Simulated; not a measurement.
**Gradients around a point defect in GaAs with Sn replacing As**

Defect: Sn replacing As, cell charge -1, 54 atoms; a supercell of GaAs (zinc blende type, F-43m) built from a COD entry, with all atoms left at the host's positions.

```cif
data_structure
_symmetry_space_group_name_H-M 'P 1'
_symmetry_Int_Tables_number 1
_cell_length_a 11.9933
_cell_length_b 11.9933
_cell_length_c 11.9933
_cell_angle_alpha 60.000
_cell_angle_beta 60.000
_cell_angle_gamma 60.000
_cell_volume 1219.84
loop_
_atom_site_label
_atom_site_type_symbol
_atom_site_fract_x
_atom_site_fract_y
_atom_site_fract_z
_atom_site_occupancy
Ga1 Ga 0.00000 0.00000 0.00000 1
Ga2 Ga 0.00000 0.00000 0.33333 1
Ga3 Ga 0.00000 0.00000 0.66667 1
Ga4 Ga 0.00000 0.33333 0.00000 1
Ga5 Ga 0.00000 0.33333 0.33333 1
Ga6 Ga 0.00000 0.33333 0.66667 1
Ga7 Ga 0.00000 0.66667 0.00000 1
Ga8 Ga 0.00000 0.66667 0.33333 1
Ga9 Ga 0.00000 0.66667 0.66667 1
Ga10 Ga 0.33333 0.00000 0.00000 1
Ga11 Ga 0.33333 0.00000 0.33333 1
Ga12 Ga 0.33333 0.00000 0.66667 1
Ga13 Ga 0.33333 0.33333 0.00000 1
Ga14 Ga 0.33333 0.33333 0.33333 1
Ga15 Ga 0.33333 0.33333 0.66667 1
Ga16 Ga 0.33333 0.66667 0.00000 1
Ga17 Ga 0.33333 0.66667 0.33333 1
Ga18 Ga 0.33333 0.66667 0.66667 1
Ga19 Ga 0.66667 0.00000 0.00000 1
Ga20 Ga 0.66667 0.00000 0.33333 1
Ga21 Ga 0.66667 0.00000 0.66667 1
Ga22 Ga 0.66667 0.33333 0.00000 1
Ga23 Ga 0.66667 0.33333 0.33333 1
Ga24 Ga 0.66667 0.33333 0.66667 1
Ga25 Ga 0.66667 0.66667 0.00000 1
Ga26 Ga 0.66667 0.66667 0.33333 1
Ga27 Ga 0.66667 0.66667 0.66667 1
Sn28 Sn 0.08333 0.08333 0.08333 1
As29 As 0.08333 0.08333 0.41667 1
As30 As 0.08333 0.08333 0.75000 1
As31 As 0.08333 0.41667 0.08333 1
As32 As 0.08333 0.41667 0.41667 1
As33 As 0.08333 0.41667 0.75000 1
As34 As 0.08333 0.75000 0.08333 1
As35 As 0.08333 0.75000 0.41667 1
As36 As 0.08333 0.75000 0.75000 1
As37 As 0.41667 0.08333 0.08333 1
As38 As 0.41667 0.08333 0.41667 1
As39 As 0.41667 0.08333 0.75000 1
As40 As 0.41667 0.41667 0.08333 1
As41 As 0.41667 0.41667 0.41667 1
As42 As 0.41667 0.41667 0.75000 1
As43 As 0.41667 0.75000 0.08333 1
As44 As 0.41667 0.75000 0.41667 1
As45 As 0.41667 0.75000 0.75000 1
As46 As 0.75000 0.08333 0.08333 1
As47 As 0.75000 0.08333 0.41667 1
As48 As 0.75000 0.08333 0.75000 1
As49 As 0.75000 0.41667 0.08333 1
As50 As 0.75000 0.41667 0.41667 1
As51 As 0.75000 0.41667 0.75000 1
As52 As 0.75000 0.75000 0.08333 1
As53 As 0.75000 0.75000 0.41667 1
As54 As 0.75000 0.75000 0.75000 1
```

Atoms are numbered from 1 in the order listed; like atoms form one site, named after its first atom.

The defect sits at fractional position (0.0833, 0.0833, 0.0833).

Computed with an electronic-structure code: DFT, PBE, plane waves and PAW, scalar-relativistic, 420 eV cutoff, Γ-centred 2×2×2 k-points, Fermi–Dirac smearing 0.01 eV, cell charge -1.

V_zz is the principal component of the electric field gradient with the largest magnitude, η = (V_xx − V_yy)/V_zz and C_Q = eQV_zz/h.

Moments used: Q(69Ga) = 171.0 mb; Q(75As) = 311.0 mb. A dash for C_Q marks nuclei without such a moment.

Q: List the sites by distance from the defect with their parameters.

A: The run is not spin-polarised.

```json
{"site": "Sn", "atoms alike": "1", "distance (Å)": "0.00", "V_zz (10²¹ V/m²)": "0.00", "η": "–", "C_Q (MHz)": "–"}
{"site": "Ga1", "atoms alike": "4", "distance (Å)": "2.45", "V_zz (10²¹ V/m²)": "-7.02", "η": "0.00", "C_Q (MHz)": "-29.0"}
{"site": "As29", "atoms alike": "12", "distance (Å)": "4.00", "V_zz (10²¹ V/m²)": "-3.04", "η": "0.27", "C_Q (MHz)": "-22.9"}
{"site": "Ga5", "atoms alike": "12", "distance (Å)": "4.69", "V_zz (10²¹ V/m²)": "0.38", "η": "0.86", "C_Q (MHz)": "1.57"}
{"site": "As42", "atoms alike": "6", "distance (Å)": "5.65", "V_zz (10²¹ V/m²)": "0.27", "η": "0.56", "C_Q (MHz)": "2.01"}
{"site": "Ga3", "atoms alike": "6", "distance (Å)": "6.16", "V_zz (10²¹ V/m²)": "0.74", "η": "0.37", "C_Q (MHz)": "3.07"}
{"site": "As32", "atoms alike": "4", "distance (Å)": "6.92", "V_zz (10²¹ V/m²)": "0.60", "η": "0.00", "C_Q (MHz)": "4.52"}
{"site": "Ga14", "atoms alike": "1", "distance (Å)": "7.34", "V_zz (10²¹ V/m²)": "0.00", "η": "–", "C_Q (MHz)": "0"}
```

The nearest sites are listed, then the nearest (where missing) and the farthest of each element: 8 of 10 sites, with |V_zz| up to 0.76 on the others.

In the pure host every site is cubic and has no gradient, so all of these come from the defect and its images.

The impurity has 4 Ga at 2.45 Å. Its isomer shift, from the density at the nucleus and a line fitted to measured compounds (rms miss 0.12 mm/s), is 1.65 mm/s against SnO₂, with ΔE_Q = 0.00 mm/s.

The defect repeats with the cell of 54 atoms, so it feels its images. Ga3, As32 and Ga14 lie about as near to a second image as to the first, so V_zz and η there (zeros too) aren't those beside a lone defect. A uniform background compensates the cell's charge. Without spin–orbit coupling (the program notes it for Sn) the gradients can shift by some per cent, and by up to a factor of two as the program warns. With a gap of 0.3 eV on this mesh, small gradients can still move by 0.1 × 10²¹ V/m² or more as the k-mesh gets denser. The neighbours have not yet relaxed around the defect (largest force 0.79 eV/Å), and relaxing can change the values around it severalfold. Where η is near 1 the sign of V_zz means little.

Time and hardware: a run of the calculation behind this (54 atoms in its input) took 79 s (wall time) on 4 threads of Arm Neoverse V2, with a peak memory of 5.8 GiB. Command: `dft run input.yaml --threads 4 --pin off --max-ram 8192MiB --backend cpu --events-out ev --progress --plain --runs-dir out`. The machine was shared, and the program was a development build.
